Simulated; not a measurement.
The system is Ag.

```
Ag
1.0
     0.00000    2.04275    2.04275
     2.04275    0.00000    2.04275
     2.04275    2.04275    0.00000
Ag
1
Direct
  0.00000 0.00000 0.00000
```

Program: an electronic-structure code. Alike in all runs: task band structure; potentials or basis all-electron LAPW, scalar-relativistic; no spin polarisation; cell as given; k mesh 11 × 11 × 11; cutoff (eV) 240; smearing fermi-dirac 0.05 eV; basis error allowed 0.001 eV/atom.

Order these runs on this cell by their pressure, lowest first.
A. level r2SCAN
B. level LDA
C. level PBEsol
D. level PBE

B (-7.6 GPa), C (-2.9 GPa), A (1.2 GPa), D (4.4 GPa).

Cost: 4 timed runs behind this took 3.5 to 4.4 s of wall time each, on one thread of Intel Xeon 6975P-C (Granite Rapids). The hosts were shared, and the program was a development build.
